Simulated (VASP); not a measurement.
A run of VASP 6.6.1 is set up as follows.

The input INCAR:

```
SYSTEM = PtSe2
ALGO     = Normal         ! electronic algorithm
EDIFF    = 1E-7           ! SCF threshold, eV
EDIFFG   = -0.005         ! ionic threshold
ENCUT    = 520            ! plane-wave cutoff, eV
GGA      = PE             ! functional
IBRION   = 2              ! ionic algorithm
ISIF     = 3              ! what is computed and relaxed
ISMEAR   = 0              ! smearing method
LASPH    = .True.         ! aspherical terms in the spheres
LCHARG   = .False.        ! write CHGCAR
LREAL    = .False.        ! projectors in reciprocal space
LWAVE    = .False.        ! write WAVECAR
NELM     = 120            ! most SCF steps
NSW      = 60             ! ionic steps
POTIM    = 0.3            ! step
PREC     = Accurate       ! precision mode
SIGMA    = 0.1            ! smearing width, eV
```

Contents of KPOINTS:

```
k-points
0
Gamma
  8 8 5
  0 0 0
```

Contents of POSCAR:

```
PtSe2                                   
1.0
    3.7541346030     -0.0000000000      0.0000000000
   -1.8770673015      3.2511759316     -0.0000000000
   -0.0000000000     -0.0000000000      6.3247565926
  Pt              Se            
     1     2
Direct
     0.0000000000000000    0.0000000000000000    0.0000000000000000
     0.3333333300000021    0.6666666699999979    0.2062504900307551
     0.6666666699999979    0.3333333300000021    0.7937495099692449
```

Potentials or basis: VASP PAW PBE potentials, release 64 (Pt, Se).

The run is started by

```console
$ cat potpaw_PBE.64/Pt/POTCAR potpaw_PBE.64/Se/POTCAR > POTCAR
$ mpirun -np 1 vasp_std > vasp.out
```

Task: What does it give for the band gap on the k mesh?

Result: 0.80 eV, indirect (least direct gap 1.02 eV).

Task: What does it give for the space group after relaxing (to 0.05 Å)?

Result: P-3m1 (No. 164).

Task: What does it give for the relaxed cell?

Result: a = 3.752 Å, b = 3.752 Å, c = 6.335 Å, α = 90.00°, β = 90.00°, γ = 120.00°.

Task: Estimate the relaxed volume.

Result: 25.75 Å³/atom.

Forces on the atoms (eV/Å):
```
Pt   0.000  0.000  0.000
Se   0.000  0.000 -0.003
Se   0.000  0.000  0.003
```

Caveat: spin-orbit coupling is left out, which moves the levels of the heavy elements; an odd mesh through Γ misses points on the zone boundary, where band edges often lie; this functional lacks dispersion, which binds the layers, so the pressure and a relaxed spacing across them are unreliable. A hybrid or GW would open this gap; PBE tends to underestimate it.

Run time: the PBE cell relaxation behind this (3 atoms in its input) took 81 s of wall time on one MPI rank of Intel Xeon 6975P-C (Granite Rapids). The host was shared with other jobs.
